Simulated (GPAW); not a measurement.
# AlAs (F-43m) in GPAW: notebook, part 2 of 2

GPAW 26.7.0. The steps go on from the part before.

### 4 Dielectric tensor, PBE

Contents of run.py:

```python
import numpy as np
from ase import Atoms
from ase.dft.bandgap import bandgap
from ase.io import write
from gpaw import GPAW, PW
from gpaw.response.df import DielectricFunction

atoms = Atoms(['As', 'Al'],
              cell=[[0.0, 2.8304, 2.8304],
                    [2.8304, 0.0, 2.8304],
                    [2.8304, 2.8304, 0.0]],
              scaled_positions=[[0.75, 0.75, 0.75],
                                [0.0, 0.0, 0.0]],
              pbc=True)

calc = GPAW(mode=PW(450),
            xc='PBE',
            kpts={'size': (7, 7, 7), 'gamma': True},
            occupations={'name': 'fermi-dirac', 'width': 0.001},
            nbands=11,
            convergence={'density': 1e-06},
            maxiter=150,
            txt='gpaw.txt')
atoms.calc = calc
energy = atoms.get_potential_energy()
calc.write('gs.gpw')
write('result.traj', atoms)
print(f'Energy: {energy:.6f} eV')
print('Fermi level:', round(calc.get_fermi_level(), 4), 'eV')
print(f'Gap: {bandgap(calc)[0]:.4f} eV, direct: {bandgap(calc, direct=True)[0]:.4f} eV')

for size in [(14, 14, 14), (20, 20, 20)]:
    name = 'x'.join(str(n) for n in size)
    dense = calc.fixed_density(kpts={'size': size, 'gamma': True},
                               nbands=30, convergence={'bands': 24, 'eigenstates': 1e-7},
                               update_fermi_level=True, txt=f'dense-{name}.txt')
    dense.write(f'{name}.gpw', mode='all')
    df = DielectricFunction(f'{name}.gpw', frequencies=np.array([0.0]), hilbert=False, eta=0.001,
                            ecut=80, nbands=24, intraband=False, txt=f'df-{name}.txt')
    for xc in ['RPA', 'Bootstrap', 'ALDA']:
        for direction in ['x', 'y', 'z', [0, 1, 1], [1, 0, 1], [1, 1, 0]]:
            e0, e = df.get_macroscopic_dielectric_constant(xc=xc, direction=direction)
            print(f'{name} {xc} {direction}: {e0:.4f} without, {e:.4f} with local fields')
```

Potentials or basis: GPAW PAW data sets (gpaw-data 1.2.1), pw.

The run is started by

```sh
> OMP_NUM_THREADS=1 python run.py
```

gpaw.txt:

```text
__  _  _
 | _ |_)|_||  |
 |__||  | ||/\| - 26.7.0

Input parameters:
  mode=PW(ecut=450.00000000000006),
  convergence={'density': 1e-06},
  kpts=MonkhorstPack(size=(7, 7, 7), gamma=True),
  maxiter=150,
  nbands=11,
  occupations=Occupations(name='fermi-dirac', width=0.001),
  xc=XC(name='PBE')

Diagonalizing LCAO Hamiltonian
Converting LCAO to pw mode

                    As

       Al

Atoms  # Å, Bohr magnetons
|   | symbol |        x |        y |        z |    initial magnetic moments |
|---|--------|----------|----------|----------|-----------------------------|
| 0 |     As | 4.245600 | 4.245600 | 4.245600 | ( 0.0000,  0.0000,  0.0000) |
| 1 |     Al | 0.000000 | 0.000000 | 0.000000 | ( 0.0000,  0.0000,  0.0000) |

Unit cell  # Å
| periodic |        x |        y |        z |  lengths |    angles |
|----------|----------|----------|----------|----------|-----------|
|      yes | 0.000000 | 2.830400 | 2.830400 | 4.002790 | 60.000000 |
|      yes | 2.830400 | 0.000000 | 2.830400 | 4.002790 | 60.000000 |
|      yes | 2.830400 | 2.830400 | 0.000000 | 4.002790 | 60.000000 |

Number of symmetries: 24
Symmetry operations  # r_c * U_cc + t_c -> r_c
|    | kind |            matrix            |
|----|------|------------------------------|
|  0 |  E   |  1, 0, 0,  0, 1, 0,  0, 0, 1 |
|  1 |  σ   |  1, 0, 0,  0, 0, 1,  0, 1, 0 |
|  2 |  σ   |  1, 0,-1,  0, 1,-1,  0, 0,-1 |
|  3 |  C3  |  1, 0,-1,  0, 0,-1,  0, 1,-1 |
|  4 |  C3  |  1,-1, 0,  0,-1, 1,  0,-1, 0 |
|  5 |  σ   |  1,-1, 0,  0,-1, 0,  0,-1, 1 |
|  6 |  σ   |  0, 1, 0,  1, 0, 0,  0, 0, 1 |
|  7 |  C3  |  0, 1, 0,  0, 0, 1,  1, 0, 0 |
[... 137 lines left out ...]

xc functional:
  name: PBE with 2 nearest neighbor stencil

convergence criteria:
- Maximum integral of absolute [dens]ity change: 1e-06 electrons / valence electron
- Maximum [total energy] change in last 3 cyles: 0.0005 eV / valence electron
- Maximum integral of absolute [eigenst]ate change: 4e-08 eV^2 / valence electron
maximum number of iterations: 150

SCF iterations
|iter     | |      energy | eigst |  dens |
|---------|-|-------------|-------|-------|
|iter:   1| |   -9.474524 | -0.44 |       |
|iter:   2| |   -9.450239 | -2.66 | -0.83 |
|iter:   3| |   -9.346703 | -2.06 | -0.86 |
|iter:   4| |   -9.347781 | -3.49 | -1.46 |
|iter:   5| |   -9.347944c| -4.57 | -2.02 |
|iter:   6| |   -9.347955c| -6.14 | -2.83 |
|iter:   7| |   -9.347955c| -7.69c| -3.76 |
|iter:   8| |   -9.347956c| -8.56c| -4.18 |
|iter:   9| |   -9.347956c| -9.16c| -5.27 |
|iter:  10| |   -9.347956c| -9.48c| -5.72 |
|iter:  11| |   -9.347956c|-10.69c| -6.84c|

Converged in 11 steps
Energy contributions relative to reference atoms: (reference = -68106.396865)

Energy contributions:
  Kinetic:          19.520170
  Coulomb:         -17.294792
  Zero:             -0.014685
  External:          0.000000
  Xc:              -11.558649
  Entropy:          -0.000000
  Spinorbit:         0.000000
  ----------------------------
  Free energy:      -9.347956
  Extrapolated:     -9.347956

dipole moment: (-6.361132, -6.361132, -6.361132)  # |e|*Ang

Fermi level: 5.092
Eigenvalues  # (at kpt = [0.000, 0.000, 0.000])
| band index |      eig [eV] | occ [0-2] |
|------------|---------------|-----------|
|          0 |        -7.550 |     2.000 |
|          1 |         4.311 |     2.000 |
|          2 |         4.311 |     2.000 |
|          3 |         4.311 |     2.000 |
|          4 |         6.375 |     0.000 |
|          5 |         8.603 |     0.000 |
|          6 |         8.603 |     0.000 |
|          7 |         8.603 |     0.000 |
|          8 |        13.222 |     0.000 |
|          9 |        13.347 |     0.000 |
|         10 |        13.347 |     0.000 |

Gap: 1.542 eV
Transition (v -> c):
  (s=0, k=0, n=3, [0.00, 0.00, 0.00]) -> (s=0, k=16, n=4, [0.43, 0.43, 0.00])
Direct/indirect transitions are different
Direct gap: 2.064 eV
Transition at: (s=0, k=0, n=3, [0.00, 0.00, 0.00])
# Writing to gs.gpw (mode='')
```

stdout:

```text
Energy: -9.347956 eV
Fermi level: 5.0917 eV
Gap: 1.5419 eV, direct: 2.0637 eV
14x14x14 RPA x: 9.8028 without, 8.5278 with local fields
14x14x14 RPA y: 9.8028 without, 8.5278 with local fields
14x14x14 RPA z: 9.8028 without, 8.5278 with local fields
14x14x14 RPA [0, 1, 1]: 9.8028 without, 8.5278 with local fields
[... 22 lines left out ...]
20x20x20 Bootstrap z: 9.7888 without, 9.2888 with local fields
20x20x20 Bootstrap [0, 1, 1]: 9.7888 without, 9.2888 with local fields
20x20x20 Bootstrap [1, 0, 1]: 9.7888 without, 9.2888 with local fields
20x20x20 Bootstrap [1, 1, 0]: 9.7888 without, 9.2888 with local fields
20x20x20 ALDA x: 9.7888 without, 9.0807 with local fields
20x20x20 ALDA y: 9.7888 without, 9.0807 with local fields
20x20x20 ALDA z: 9.7888 without, 9.0807 with local fields
20x20x20 ALDA [0, 1, 1]: 9.7888 without, 9.0807 with local fields
20x20x20 ALDA [1, 0, 1]: 9.7888 without, 9.0807 with local fields
20x20x20 ALDA [1, 1, 0]: 9.7888 without, 9.0807 with local fields
```

What came out:

| Property | Result |
| --- | --- |
| Free energy | -9.3480 eV |
| Band gap on the k mesh | 1.54 eV, indirect (least direct gap 2.06 eV) |
| Electronic dielectric tensor (diagonal) | 8.51 |

Electronic dielectric tensor:
```
8.51 0.00 0.00
0.00 8.51 0.00
0.00 0.00 8.51
```

Caveat: the long-wavelength limit can be off by a per cent or two.

### 5 Comparison with measurements

Step 3. Against the measured high-frequency dielectric constant of AlAs, 8.16 (a printed reference work, textbook), the calculated 8.89 is off by +9.0 %.

Step 4. A measured high-frequency dielectric constant of AlAs is 8.16 (a printed reference work, textbook); the calculated 8.51 misses it by +4.3 %.
